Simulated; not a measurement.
Method: DFT r2SCAN, scalar-relativistic, plane waves, PAW.

Structure of TiTeS:

```xyz
3
Lattice="3.6078 0.0000 0.0000 -1.8039 3.1245 0.0000 0.0000 0.0000 6.5516" Properties=species:S:1:pos:R:3 pbc="T T T"
Ti    0.0000    2.0830    0.2198
Te    0.0000    0.0000    4.9047
S     1.8039    1.0415    1.4270
```

Plane waves to 500 eV, a k mesh through Γ of 15×15×8 on the computed 3-atom cell and Gaussian smearing (0.10 eV); no spin polarisation.

Levels along Γ–M–K–Γ–A–L–H–A | L–M | H–K, in eV from the Fermi level, sorted by energy at each point. Points in fractions of the primitive reciprocal vectors: Γ (0.000 0.000 0.000), M (0.500 0.000 0.000), K (0.333 0.333 0.000), A (0.000 0.000 0.500), L (0.500 0.000 0.500), H (0.333 0.333 0.500).
```csv
point,"k (1/Å, with 2π)",band 14,band 15,band 16,band 17,band 18,band 19,band 20
Γ,0.000,-3.54,-1.32,0.15,0.15,0.75,0.75,1.09
-,0.144,-3.53,-1.27,-0.20,-0.06,0.56,0.93,1.29
-,0.287,-3.51,-1.31,-1.01,-0.40,0.44,1.15,1.35
-,0.431,-3.49,-2.27,-1.25,-0.71,0.34,1.22,1.24
-,0.575,-3.48,-3.30,-1.59,-0.95,0.23,1.21,1.22
-,0.718,-3.95,-3.48,-2.04,-1.10,0.15,1.15,1.31
-,0.862,-3.68,-3.49,-2.43,-1.19,0.11,1.10,1.37
M,1.006,-3.50,-3.50,-2.61,-1.22,0.10,1.09,1.37
-,1.088,-3.56,-3.44,-2.60,-1.39,0.20,1.09,1.37
-,1.171,-3.65,-3.40,-2.59,-1.77,0.38,1.09,1.36
-,1.254,-3.75,-3.35,-2.63,-2.18,0.54,1.09,1.36
-,1.337,-3.88,-3.31,-2.81,-2.41,0.65,1.06,1.36
-,1.420,-4.05,-3.28,-3.03,-2.50,0.74,1.01,1.35
-,1.503,-4.23,-3.27,-3.13,-2.56,0.83,0.97,1.32
K,1.586,-4.30,-3.26,-3.15,-2.58,0.88,0.93,1.30
-,1.752,-4.09,-3.38,-3.03,-2.44,0.71,1.04,1.34
-,1.918,-3.84,-3.73,-2.57,-2.08,0.48,1.24,1.30
-,2.084,-3.68,-3.56,-1.95,-1.64,0.37,1.17,1.47
-,2.249,-3.55,-2.57,-1.39,-1.21,0.46,1.02,1.55
-,2.415,-3.52,-1.44,-1.11,-0.70,0.54,1.05,1.45
-,2.581,-3.53,-1.26,-0.28,-0.16,0.56,0.95,1.32
Γ,2.747,-3.54,-1.32,0.15,0.15,0.75,0.75,1.09
-,2.816,-3.54,-1.39,0.15,0.15,0.75,0.75,1.10
-,2.884,-3.54,-1.59,0.15,0.15,0.73,0.73,1.14
-,2.953,-3.54,-1.88,0.15,0.15,0.72,0.72,1.19
-,3.021,-3.54,-2.21,0.15,0.15,0.70,0.70,1.23
-,3.090,-3.54,-2.53,0.15,0.15,0.69,0.69,1.26
-,3.158,-3.53,-2.79,0.14,0.14,0.68,0.68,1.27
A,3.227,-3.53,-2.89,0.14,0.14,0.67,0.67,1.28
-,3.370,-3.52,-2.66,-0.24,-0.08,0.53,0.88,1.50
-,3.514,-3.50,-2.34,-1.14,-0.43,0.43,1.15,1.66
-,3.658,-3.48,-2.40,-1.89,-0.72,0.31,1.29,1.48
-,3.801,-3.48,-3.12,-1.96,-0.93,0.16,1.28,1.31
-,3.945,-3.50,-3.27,-2.06,-1.05,0.05,1.20,1.31
-,4.088,-3.52,-3.22,-2.11,-1.11,0.00,1.12,1.32
L,4.232,-3.52,-3.21,-2.10,-1.13,-0.01,1.09,1.32
-,4.315,-3.55,-3.21,-2.11,-1.29,0.06,1.11,1.31
-,4.398,-3.62,-3.21,-2.14,-1.65,0.19,1.14,1.28
-,4.481,-3.74,-3.23,-2.20,-2.06,0.31,1.15,1.24
-,4.564,-3.89,-3.30,-2.39,-2.28,0.42,1.10,1.20
-,4.647,-4.10,-3.43,-2.56,-2.38,0.56,1.02,1.13
-,4.730,-4.36,-3.54,-2.61,-2.45,0.71,0.94,1.05
H,4.812,-4.58,-3.58,-2.62,-2.48,0.82,0.88,0.99
-,4.978,-4.17,-3.44,-2.59,-2.38,0.63,0.89,1.17
-,5.144,-3.86,-3.22,-2.41,-2.13,0.45,0.99,1.23
-,5.310,-3.68,-3.13,-1.97,-1.84,0.43,0.97,1.41
-,5.476,-3.58,-2.54,-1.89,-1.30,0.55,0.96,1.67
-,5.642,-3.52,-2.25,-1.34,-0.73,0.54,1.11,1.70
-,5.808,-3.52,-2.61,-0.32,-0.19,0.54,0.91,1.54
A,5.973,-3.53,-2.89,0.14,0.14,0.67,0.67,1.28
L,5.973,-3.52,-3.21,-2.10,-1.13,-0.01,1.09,1.32
-,6.042,-3.52,-3.23,-2.13,-1.13,0.00,1.09,1.33
-,6.111,-3.52,-3.27,-2.20,-1.14,0.01,1.09,1.33
-,6.179,-3.51,-3.32,-2.30,-1.16,0.04,1.09,1.34
-,6.248,-3.51,-3.38,-2.41,-1.18,0.07,1.09,1.35
-,6.316,-3.50,-3.44,-2.51,-1.20,0.09,1.09,1.36
-,6.385,-3.50,-3.48,-2.58,-1.22,0.10,1.09,1.37
M,6.453,-3.50,-3.50,-2.61,-1.22,0.10,1.09,1.37
H,6.453,-4.58,-3.58,-2.62,-2.48,0.82,0.88,0.99
-,6.522,-4.59,-3.56,-2.65,-2.48,0.82,0.88,1.01
-,6.590,-4.57,-3.52,-2.71,-2.50,0.83,0.89,1.05
-,6.659,-4.52,-3.45,-2.81,-2.52,0.84,0.90,1.11
-,6.727,-4.45,-3.38,-2.93,-2.54,0.85,0.91,1.17
-,6.796,-4.38,-3.32,-3.04,-2.56,0.87,0.92,1.24
-,6.864,-4.33,-3.28,-3.12,-2.57,0.88,0.93,1.28
K,6.933,-4.30,-3.26,-3.15,-2.58,0.88,0.93,1.30
```

Spin-orbit coupling is left out, which matters for the bands of heavy elements. The cell holds layers, and where no dispersion correction was added their binding is poorly described.

The run behind this (3 atoms in its input, 2 SCF iterations) took 94 s of wall time on one thread (processor not recorded). The program was a development build.
